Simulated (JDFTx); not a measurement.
CeN:

```
Ce N
1.0
     0.00000    2.50550    2.50550
     2.50550    0.00000    2.50550
     2.50550    2.50550    0.00000
Ce N
1 1
Cartesian
  0.0000 0.0000 0.0000
  2.5055 2.5055 2.5055
```

- Program: JDFTx 1.7.0 (patched build)
- Task: single point
- Functional: PBE
- Potentials or basis: PseudoDojo-SR-PBE-0.4 3+ lanthanide files (Ce) + PseudoDojo-SR-PBE-0.5-standard (N)
- Cutoff: 1143 eV
- Density cutoff: 9143 eV
- k mesh: 9 × 9 × 9
- Occupations: fermi-dirac, width 0.05 eV
- Spin: no spin polarisation

On this cell: largest force zero by symmetry; band gap on the k mesh none (metal or under the smearing width).

The same run follows on a disturbed copy (atoms moved at random, drawn with an rms of 0.05 Å):

```
Ce N
1.0
     0.00000    2.50550    2.50550
     2.50550    0.00000    2.50550
     2.50550    2.50550    0.00000
Ce N
1 1
Direct
  0.01161 0.00090 0.00351
  0.50591 0.48495 0.50772
```

**Question.** What changes?

**Answer.** The energy (extrapolated to zero smearing) moves by +0.9 meV/atom; largest force 0.070 eV/Å; band gap on the k mesh none (metal or under the smearing width).

Forces in eV/Å, atoms in the order of the input:
```
Ce  -0.036 -0.004 -0.060
N    0.036  0.004  0.060
```

Caveats: the 4f electrons are frozen in the core as for a trivalent ion, so they carry no moment and show no levels; the run has no spin polarisation.

Time and hardware: of two timed runs behind this (PBE single point; inputs of 2 atoms), the shorter took 46 s of wall time and the longer 8.3 min, on one thread of Arm Neoverse V2. Launch command: `jdftx -c 1 -i CeN.in -o CeN.out`. The hosts were shared, so the times are rough.
